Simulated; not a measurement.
# MgCdTe2 (R3m): levels without and with spin-orbit coupling

Aim: the levels without and with spin-orbit coupling, for MgCdTe2 (R3m), run from a script.

All numbers are computed with an electronic-structure code through its Python package. The levels of theory stand in the script.

## Step 1: The structure

Symmetry: R3m, No. 160, trigonal system. Conventional cell: a = 4.611 Å, b = 4.611 Å, c = 22.520 Å, α = 90.00°, β = 90.00°, γ = 120.00°. Mg (site symmetry 3m) is surrounded by 4 Te at 2.80 to 2.81 Å. Cd (site symmetry 3m) has 4 Te at 2.84 Å as nearest neighbours. Around Te (site symmetry 3m) lie 3 Mg at 2.81 Å and 1 Cd at 2.84 Å. Te (site symmetry 3m) has 1 Mg at 2.80 Å and 3 Cd at 2.84 Å as nearest neighbours.

The script holds or builds the structure itself.

## Step 2: The code

The input, run_soc.py:

```python
"""Levels of MgCdTe2 without and with spin-orbit coupling."""

import warnings

import dft


def main() -> None:
    warnings.simplefilter("ignore", dft.DeckWarning)

    mgcdte2 = (
        dft.Lattice.of([2.30559, 1.33114, 7.50661], [-2.30559, 1.33114, 7.50661], [0.0, -2.66227, 7.50661])
        .atom("Mg", [0.50082, 0.50082, 0.50082])
        .atom("Cd", [0.99949, 0.99949, 0.99949])
        .atom("Te", [0.87339, 0.87339, 0.87339])
        .atom("Te", [0.3763, 0.3763, 0.3763])
    )

    model = (
        mgcdte2.calculation()
        .occupations("fixed")
        .functional(dft.Functional.LDA)
        .kpoints(6, 6, 6)
        .basis(21 * dft.Ha)
        .band_table()
    )
    for label, variant in (("scalar-relativistic", model), ("spin-orbit", model.spin(soc=True))):
        summary = variant.run(threads=1).report
        zero = summary["band_edges_ev"][0] if summary.get("band_edges_ev") else summary["fermi_energy_ev"]
        near = [round(e - zero, 3) for e in summary["eigenvalues_ev"][0] if abs(e - zero) < 3]
        print(label)
        print("  band edges (eV):", [round(e, 3) for e in summary.get("band_edges_ev") or []] or "none reported")
        print("  levels at k =", summary["kpoints_frac"][0], "within 3 eV of the zero:", near)


if __name__ == "__main__":
    main()
```

## Step 3: What the engine is handed

The package turns the script's settings into the engine's input (first run):

```yaml
crystal:
  lattice:
    - [2.30559, 1.33114, 7.50661]
    - [-2.30559, 1.33114, 7.50661]
    - [0.0, -2.66227, 7.50661]
  atoms:
    - { symbol: Mg, position: [0.50082, 0.50082, 0.50082] }
    - { symbol: Cd, position: [0.99949, 0.99949, 0.99949] }
    - { symbol: Te, position: [0.87339, 0.87339, 0.87339] }
    - { symbol: Te, position: [0.3763, 0.3763, 0.3763] }
basis:
  ecutwfc: 571.4391111657479
kpoints:
  mp_grid:
    grid: [6, 6, 6]
hamiltonian:
  xc: lda
scf:
  occupations:
    method: fixed
output:
  eigenvalues: true
```

## Step 4: The run

The run is started by

```console
$ python run_soc.py
```

What it wrote:

```text
scalar-relativistic
  band edges (eV): [5.432, 6.506]
  levels at k = [0.0, 0.0, 0.0] within 3 eV of the zero: [-0.742, -0.742, -0.075, -0.0, 0.0, 1.074, 2.429]
spin-orbit
  band edges (eV): [5.711, 6.516]
  levels at k = [0.0, 0.0, 0.0] within 3 eV of the zero: [-1.327, -1.327, -0.865, -0.865, -0.767, -0.767, -0.062, -0.062, -0.0, 0.0, 0.805, 0.805, 2.151, 2.151]
```

Wall time 2.7 min (1 thread of Arm Neoverse V1, shared host); peak memory 1.3 GiB.

## Step 5: What changed from run to run

The engine's inputs for the other runs:

Run 2, against run 1:

```diff
@@ -17,0 +18,3 @@
+magnetization:
+  noncollinear: true
+  spin_orbit: true
```

## Step 6: The engine's runs

The 2 runs, in the order started:

```tsv
run	spin-orbit	energy (eV/atom)	gap on the mesh (eV)	iterations in all	CPU time (s)
1	not set	-5919.0585	1.07	7	17
2	yes	-5921.0183	0.81	8	150
```

Totals hang on method, basis and potentials, so only like runs compare.

## Step 7: Results

| quantity | value |
| --- | --- |
| runs compared | 2 |
| gap on the mesh | 0.81 (with spin-orbit coupling) to 1.07 eV (without spin-orbit coupling) |

In words: The gap on the mesh runs from 0.81 eV (with spin-orbit coupling) to 1.07 eV (without spin-orbit coupling). The dearest, run 2 (with spin-orbit coupling), took some 8.8 times as long as run 1 (without spin-orbit coupling). Caveats:
- The computed bands are complete only to about 4.9 eV above the Fermi level.
- The structure comes from a database of computed cells and needn't be a stable or known phase.
- Levels are Kohn-Sham eigenvalues on this mesh.
- With spin-orbit coupling each level holds one electron and, with inversion or at time-reversal points, comes in pairs; a window in energy can cut a split set.
